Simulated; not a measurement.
**FePt3 (Pm-3m): magnetic orders compared**

The task here is to estimate one member of a computed series from the others.

Computed with an electronic-structure code (DFT r²SCAN, scalar-relativistic, plane waves, PAW, unless a step's input says otherwise).

**The system as given**

The structure is cubic, space group Pm-3m (No. 221). Conventional cell: a = 3.889 Å, b = 3.889 Å, c = 3.889 Å, α = 90.00°, β = 90.00°, γ = 90.00°. Fe (site symmetry m-3m) is surrounded by 12 Pt at 2.75 Å. Pt (site symmetry 4/mmm) has 4 Fe at 2.75 Å and 8 Pt at 2.75 Å as nearest neighbours.

Structure file:

```
CELL_PARAMETERS angstrom
3.88950 0.00000 0.00000
0.00000 3.88950 0.00000
0.00000 0.00000 3.88950
ATOMIC_POSITIONS crystal
Fe 0.00000 0.00000 0.00000
Pt 0.00000 0.50000 0.50000
Pt 0.50000 0.00000 0.50000
Pt 0.50000 0.50000 0.00000
```

This cell comes from an earlier session at r²SCAN: 14.710 Å³/atom at -0.02 GPa, on a 10×10×10 mesh.

Set-up of the first run:

Contents of input.yaml:

```yaml
crystal:
  lattice:
    - [0.0, 3.8894965339, 3.8894965339]
    - [3.8894965339, 0.0, 3.8894965339]
    - [3.8894965339, 3.8894965339, 0.0]
  atoms:
    - { symbol: Fe, position: [0.0, 0.0, 0.0], spin: 2.5 }
    - { symbol: Pt, position: [0.5, 0.0, 0.0] }
    - { symbol: Pt, position: [0.0, 0.5, 0.0] }
    - { symbol: Pt, position: [0.0, 0.0, 0.5] }
    - { symbol: Fe, position: [0.5, 0.5, 0.5], spin: 2.5 }
    - { symbol: Pt, position: [1.0, 0.5, 0.5] }
    - { symbol: Pt, position: [0.5, 1.0, 0.5] }
    - { symbol: Pt, position: [0.5, 0.5, 1.0] }
basis:
  ecutwfc: 500
  ecutrho_ratio: 4
kpoints:
  mp_grid: { grid: [8, 8, 8] }
hamiltonian:
  xc: r2scan
scf:
  occupations: { method: gaussian, width: 0.05 }
  lower_state_search: "off"
output:
  forces: true
  stress: true
  eigenvalues: true
  populations: true
magnetization:
  spin_polarized: true
```

Launch:

```bash
dft run input.yaml --threads 4 --pin off --max-ram 10240MiB --backend cpu --events-out ev --progress --plain --runs-dir out
```

Steps of the session up to this table: Ferromagnetic, larger cell; Antiferromagnetic, propagation vector (1/2, 1/2, 1/2); Antiferromagnetic, propagation vector (0, 1/2, 1/2); Antiferromagnetic, propagation vector (0, 0, 1/2); No spin polarisation.

One table of the session follows, with a row left open; its other results are not shown here.

It belongs to the step «The orders side by side». 

| order | above the lowest (meV/atom) | largest moment (μB) | pressure (GPa) |
| --- | --- | --- | --- |
| ferromagnetic | 9.5 | 3.57 | 0.0 |
| antiferromagnetic, propagation vector (1/2, 1/2, 1/2) | 15.7 | 3.63 | -0.5 |
| antiferromagnetic, propagation vector (0, 1/2, 1/2) | ? | ? | ? |
| antiferromagnetic, propagation vector (0, 0, 1/2) | 0.0 | 3.61 | -1.1 |
| no spin polarisation | 551.7 | 0.00 | -10.8 |

**Question.** Estimate the row for antiferromagnetic, propagation vector (0, 1/2, 1/2).

The run gave: above the lowest (meV/atom): 3.8; largest moment (μB): 3.60; pressure (GPa): -1.3. In the column «above the lowest (meV/atom)» it lies between antiferromagnetic, propagation vector (0, 0, 1/2) (0.0) and ferromagnetic (9.5).

The first row is the run of the earlier session that started with parallel moments (-10524.3541 eV/atom).

To keep in mind: Only these orders were tried, at zero temperature; the one found in experiment may not be among them. Warnings in the runs' records: stability check not made.

Wall-clock times, where recorded: r2SCAN single point (8 runs, 4 to 8 atoms), 5.3 to 94 s each; r2SCAN cell relaxation (8 atoms), 4.1 min. They ran on 4 threads of Arm Neoverse V2. Each time covers all that its run computed. The hosts were shared, and the program was a development build.
